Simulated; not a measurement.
The system is NiTe2 (Melonite).

```
Te Ni
1.0
     3.86100    0.00000    0.00000
    -1.93050    3.34372    0.00000
     0.00000    0.00000    5.29700
Te Ni
2 1
Direct
  0.66667 0.33333 0.75000
  0.33333 0.66667 0.25000
  0.00000 0.00000 0.00000
```

```yaml
Program: an electronic-structure code
Task: relaxation of cell and atoms
Functional: BLYP
Dispersion: D3(BJ)
Potentials_or_basis: built-in PAW
Cutoff: "420 eV (not typed: the program's choice for these potentials)"
k_mesh: 8 × 8 × 5
Occupations: fermi-dirac, width 0.05 eV
Spin: collinear spin, ferromagnetic start
Starting_moments: "[0.0, 0.0, 1.0] μB"
```

At the start: volume 22.79 Å³/atom.

Where does the relaxation end?

It ends after 5 steps and the volume is 22.13 Å³/atom (-2.9 %); space group P-3m1 (No. 164, to 0.05 Å); moment 0.00 μB per cell.

The path:
| step | energy change (eV) | largest force (eV/Å) | volume (Å³) |
| --- | --- | --- | --- |
| 1 | 0.0000 | 0.2709 | 68.38 |
| 2 | -0.0197 | 0.0611 | 67.12 |
| 3 | -0.0249 | 0.0235 | 66.21 |
| 4 | -0.0252 | 0.0041 | 66.39 |
| 5 | -0.0247 | 0.0041 | 66.39 |

Final structure:
```yaml
crystal:
  lattice:
    - [3.86534, 0.00000, 0.00000]
    - [-1.93267, 3.34748, 0.00000]
    - [0.00000, 0.00000, 5.13095]
  atoms:
    - { symbol: Te, position: [0.66667, 0.33333, 0.74056] }
    - { symbol: Te, position: [0.33333, 0.66667, 0.25944] }
    - { symbol: Ni, position: [0.00000, 0.00000, 0.00000] }
```

Caveat: the plane-wave basis is chosen anew once the cell has moved, so the energies of steps on either side of that aren't comparable; the PAW data sets come from PBE, with cores solved anew for the run's functional, which leaves a small shift of forces and pressure; the starting moments weren't kept.

Run time: the BLYP+D3(BJ) cell relaxation behind this (3 atoms in its input) needed 28 s of wall time on 2 threads of Intel Xeon 6975P-C (Granite Rapids), with a peak memory of 0.52 GiB. Launch command: `dft run input.yaml --threads 2 --pin off --max-ram 5632MiB --backend cpu --events-out ev --progress --plain --runs-dir out`. The host was shared, so the time is rough. The program was a development build.
